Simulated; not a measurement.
VIr3:

```
Ir V
1.0
     3.81200    0.00000    0.00000
     0.00000    3.81200    0.00000
     0.00000    0.00000    3.81200
Ir V
3 1
Cartesian
  1.9060 1.9060 0.0000
  1.9060 0.0000 1.9060
  0.0000 1.9060 1.9060
  0.0000 0.0000 0.0000
```

| Property | Result |
| --- | --- |
| Program | unnamed code |
| Task | single point |
| Functional | PBE |
| Potentials or basis | built-in PAW |
| Cutoff | 420 eV (not typed: the program's choice for these potentials) |
| k mesh | 7 × 7 × 7 |
| Occupations | fermi-dirac, width 0.05 eV |
| Spin | collinear spin, ferromagnetic start |
| Starting moments | [0.6, 0.6, 0.6, 2.0] μB |

On this cell: pressure 5.9 GPa; largest force zero by symmetry; net moment 0.00 μB per cell; band gap on the k mesh none (metal or under the smearing width).

The same run follows on a disturbed copy (atoms moved at random, drawn with an rms of 0.05 Å):

```
CELL_PARAMETERS angstrom
3.81200 0.00000 0.00000
0.00000 3.81200 0.00000
0.00000 0.00000 3.81200
ATOMIC_POSITIONS crystal
Ir 0.49317 0.50736 0.01108
Ir 0.50383 0.00020 0.50197
Ir 0.00034 0.51153 0.50394
V 0.00283 0.01208 0.99316
```

Question: What does the disturbed cell give?

Answer: The energy (extrapolated to zero smearing) moves by +7.6 meV/atom; pressure 6.3 GPa; largest force 0.678 eV/Å; net moment 0.00 μB per cell; band gap on the k mesh none (metal or under the smearing width).

Forces in eV/Å, atoms in the order of the input:
```
Ir   0.288 -0.145 -0.597
Ir  -0.173  0.593  0.235
Ir  -0.071 -0.324  0.151
V   -0.043 -0.123  0.212
```

Stress tensor (GPa, compression positive):
```
 6.25 -0.08 -0.20
-0.08  6.32  0.22
-0.20  0.22  6.39
```

Caveats: the starting moments weren't kept.

Of two timed runs behind this (PBE single point; inputs of 4 atoms), the shorter took 3.8 s of wall time and the longer 48 s, on 2 threads of Arm Neoverse V2. Launch command: `dft run input.yaml --threads 2 --pin off --max-ram 5120MiB --backend cpu --events-out ev --progress --plain --runs-dir out`. The hosts were shared with other jobs. The program was a development build.
